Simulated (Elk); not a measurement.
Band table of HfB, speed of light × 0.85

```yaml
crystal:
  lattice:
    - [0.00000, 2.31000, 2.31000]
    - [2.31000, 0.00000, 2.31000]
    - [2.31000, 2.31000, 0.00000]
  atoms:
    - { symbol: Hf, position: [0.50000, 0.50000, 0.50000] }
    - { symbol: B, position: [0.00000, 0.00000, 0.00000] }
```

The cell is entry 1511179 of the Crystallography Open Database, unrelaxed.

Level of theory: DFT with PBE, scalar-relativistic, in Elk 11.2.3 (with local patches); a Γ-centred 12×12×12 k mesh, Fermi–Dirac smearing of 0.054 eV, R·Kmax = 7.5, lmax = 8, sphere radii Hf 2.52, B 1.62 bohr, no spin polarisation. all-electron APW+lo with Dirac cores.

This run: speed of light scaled by 0.85.

The speed of light is scaled for the sake of the experiment; factors under 1 make relativity stronger than in nature.

Spin–orbit coupling is left out of the bands (the Dirac cores keep it), which matters for the heavy atoms. Elk's basis wasn't converged run by run.

Path points, in fractions of the reciprocal vectors: Γ (0.000, 0.000, 0.000), X (0.500, 0.000, 0.500), U (0.625, 0.250, 0.625), K (0.375, 0.375, 0.750), L (0.500, 0.500, 0.500), W (0.500, 0.250, 0.750). The distance column jumps between branches of the path. Levels in eV from the Fermi level; bands 5 to 20, counted from the lowest band of the run. The gap is zero.

```
# k(1/Å) point b5 b6 b7 b8 b9 b10 b11 b12 b13 b14 b15 b16 b17 b18 b19 b20
0.000 Γ -10.17 -8.03 -8.03 -8.03 -8.01 -7.90 -7.90 -7.90 2.23 2.23 2.23 4.00 4.00 4.00 4.31 4.31
0.194 - -9.98 -8.02 -8.02 -8.02 -8.01 -7.91 -7.90 -7.90 1.98 1.98 1.98 2.02 4.39 4.52 4.52 6.38
0.389 - -9.41 -8.01 -8.01 -8.01 -8.00 -7.92 -7.91 -7.91 0.16 1.34 1.65 1.65 4.64 5.61 5.61 8.41
0.583 - -8.59 -8.00 -8.00 -7.99 -7.98 -7.93 -7.93 -7.93 -1.30 0.59 1.51 1.51 5.01 6.84 6.84 9.99
0.777 - -8.06 -7.99 -7.99 -7.97 -7.95 -7.94 -7.94 -7.59 -2.18 -0.10 1.60 1.60 5.47 7.84 7.84 11.06
0.971 - -8.00 -7.98 -7.98 -7.96 -7.95 -7.94 -7.94 -7.02 -2.25 -0.64 1.85 1.85 5.92 8.28 8.28 10.88
1.166 - -7.98 -7.98 -7.97 -7.96 -7.94 -7.94 -7.94 -6.87 -1.65 -0.98 2.13 2.13 6.26 8.21 8.21 9.04
1.360 X -7.99 -7.99 -7.98 -7.95 -7.94 -7.94 -7.93 -6.87 -1.25 -1.10 2.25 2.25 6.39 8.10 8.10 8.18
1.520 - -7.99 -7.98 -7.98 -7.95 -7.95 -7.94 -7.93 -6.75 -1.28 -1.20 1.85 2.19 6.99 7.97 8.12 8.46
1.681 - -8.00 -7.98 -7.97 -7.97 -7.95 -7.94 -7.93 -6.41 -1.62 -1.36 1.04 2.30 7.59 8.15 8.37 9.06
1.841 U -8.01 -7.99 -7.97 -7.96 -7.95 -7.93 -7.93 -5.92 -2.41 -1.45 0.25 2.94 7.01 8.14 9.48 10.10
2.674 K -8.01 -7.99 -7.97 -7.96 -7.95 -7.93 -7.93 -5.92 -2.41 -1.45 0.25 2.94 7.01 8.14 9.48 10.10
2.854 - -8.03 -8.00 -7.97 -7.96 -7.95 -7.93 -7.93 -5.35 -3.42 -1.49 -0.43 4.25 6.21 7.96 9.42 12.21
3.034 - -8.04 -7.99 -7.97 -7.96 -7.95 -7.94 -7.92 -5.54 -3.61 -1.41 -0.81 5.34 5.93 7.57 8.85 12.69
3.215 - -8.06 -7.98 -7.98 -7.95 -7.95 -7.95 -7.92 -6.59 -2.78 -1.14 -0.84 4.49 7.00 7.02 8.28 11.77
3.395 - -8.11 -7.99 -7.97 -7.97 -7.96 -7.94 -7.91 -7.65 -1.68 -0.67 -0.52 3.73 6.09 6.39 8.07 12.74
3.575 - -8.75 -8.01 -8.00 -7.99 -7.99 -7.94 -7.92 -7.91 -0.46 0.01 0.16 3.09 4.88 5.73 7.31 10.44
3.756 - -9.51 -8.02 -8.01 -8.01 -8.00 -7.92 -7.91 -7.90 0.79 0.86 1.18 2.62 3.93 5.07 6.35 8.17
3.936 - -10.00 -8.03 -8.02 -8.02 -8.01 -7.91 -7.90 -7.90 1.74 1.86 2.33 2.51 3.54 4.40 5.27 6.05
4.116 Γ -10.17 -8.03 -8.03 -8.03 -8.01 -7.90 -7.90 -7.90 2.23 2.23 2.23 4.00 4.00 4.00 4.31 4.31
4.312 - -9.97 -8.03 -8.02 -8.02 -8.01 -7.91 -7.91 -7.90 1.54 2.03 2.03 3.02 3.02 4.36 5.89 5.89
4.509 - -9.39 -8.03 -8.00 -8.00 -8.00 -7.92 -7.92 -7.90 0.27 1.00 1.00 3.29 3.29 4.80 7.84 7.84
4.705 - -8.53 -8.01 -7.98 -7.98 -7.98 -7.94 -7.94 -7.90 -1.06 -0.01 -0.01 4.11 4.11 5.17 9.91 9.91
4.901 - -8.09 -7.97 -7.97 -7.97 -7.94 -7.94 -7.90 -7.36 -2.32 -0.77 -0.77 5.16 5.16 5.68 11.83 11.94
5.098 - -8.08 -7.98 -7.98 -7.96 -7.93 -7.93 -7.90 -6.23 -3.49 -1.23 -1.23 6.19 6.19 6.51 9.80 13.54
5.294 L -8.08 -7.98 -7.98 -7.95 -7.92 -7.92 -7.90 -5.47 -4.25 -1.39 -1.39 6.66 6.66 7.40 8.45 13.85
5.454 - -8.08 -7.98 -7.98 -7.95 -7.93 -7.92 -7.90 -5.30 -4.37 -1.36 -1.30 6.35 6.59 7.24 9.04 13.50
5.614 - -8.07 -7.99 -7.98 -7.95 -7.93 -7.93 -7.92 -4.84 -4.68 -1.34 -1.07 5.92 6.11 7.20 10.28 12.65
5.775 - -8.05 -8.00 -7.98 -7.94 -7.94 -7.93 -7.93 -5.05 -4.15 -1.36 -0.79 5.42 5.66 7.41 11.35 11.56
5.935 - -8.03 -8.00 -7.97 -7.95 -7.94 -7.94 -7.93 -5.39 -3.29 -1.42 -0.64 5.02 5.56 7.68 9.83 11.74
6.095 - -8.00 -8.00 -7.97 -7.97 -7.94 -7.94 -7.93 -5.61 -2.38 -1.49 -0.89 5.19 5.54 7.83 8.42 11.51
6.256 W -7.99 -7.99 -7.98 -7.98 -7.94 -7.94 -7.93 -5.70 -1.54 -1.52 -1.52 5.54 5.54 7.43 8.12 11.42
6.426 - -7.99 -7.99 -7.98 -7.97 -7.95 -7.94 -7.93 -5.93 -1.48 -1.47 -1.05 4.36 6.66 7.40 8.11 11.05
6.596 - -7.99 -7.98 -7.97 -7.97 -7.95 -7.94 -7.93 -6.37 -1.37 -1.35 0.11 3.31 7.28 7.50 8.11 9.88
6.766 - -7.99 -7.99 -7.98 -7.95 -7.95 -7.94 -7.93 -6.74 -1.29 -1.19 1.49 2.54 6.89 7.96 8.10 8.59
6.936 X -7.99 -7.99 -7.98 -7.95 -7.94 -7.94 -7.93 -6.87 -1.25 -1.10 2.25 2.25 6.39 8.10 8.10 8.18
```

The Elk run behind this (2 atoms in its input) took 55 s (wall time) on one thread of Arm Neoverse N1. The command was `OMP_NUM_THREADS=1 elk`. The host was shared with other jobs.
